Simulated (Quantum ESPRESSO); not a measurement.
HfZrC2 under changes of volume

One of the cells (12.757 Å³/atom); the others are scaled copies at fixed shape and fractional positions:

```
CELL_PARAMETERS angstrom
3.30630 0.00000 0.00000
0.00000 3.30630 0.00000
0.00000 0.00000 4.66789
ATOMIC_POSITIONS crystal
Hf 0.00000 0.00000 0.00000
Zr 0.50000 0.50000 0.50000
C 0.50000 0.50000 0.00000
C 0.00000 0.00000 0.50000
```

The cell comes from a database or a generator and needn't be the stable form of this composition.

```yaml
Program: Quantum ESPRESSO 7.5
Functional: PBE
Potentials_or_basis: SSSP 1.3 efficiency PBE
Cutoff: 816 eV
Density_cutoff: 5987 eV
k_mesh: 8 × 8 × 6
Occupations: fermi-dirac, width 0.05 eV
Spin: no spin polarisation
```

| volume (Å³/atom) | energy over the lowest point (meV/atom) | pressure (GPa) |
| --- | --- | --- |
| 11.991 | 42.46 | 17.4 |
| 12.247 | 19.48 | 11.4 |
| 12.502 | 5.62 | 5.9 |
| 12.757 | 0.00 | 1.0 |
| 13.012 | ? | ? |
| 13.267 | 10.42 | -7.5 |
| 13.522 | 25.09 | -11.1 |

**Question.** What does the run at 13.012 Å³/atom give?

**Answer.** Energy over the lowest point 1.84 meV/atom; pressure -3.4 GPa.

Worked out: A Birch-Murnaghan fit of order 3 (a polynomial in V^(-2/3)) to the other rows has its minimum at 12.82 Å³/atom with B0 = V·E''(V) = 229 GPa and B' = 3.9 at fixed shape and positions, which overstates the stiffness. It gives 1.83 meV/atom at 13.012 Å³/atom, against the run's 1.84, and -dE/dV = -3.3 GPa, against -3.4.

Energies are extrapolated to zero smearing.

Time and hardware: 7 timed runs behind this (PBE single point; inputs of 4 atoms) took 53 to 63 s of wall time each (median 57 s), on one thread of Arm Neoverse V2. Launch command: `OMP_NUM_THREADS=1 pw.x -in pw.in > pw.out`. The hosts were shared with other jobs, which can slow a run.
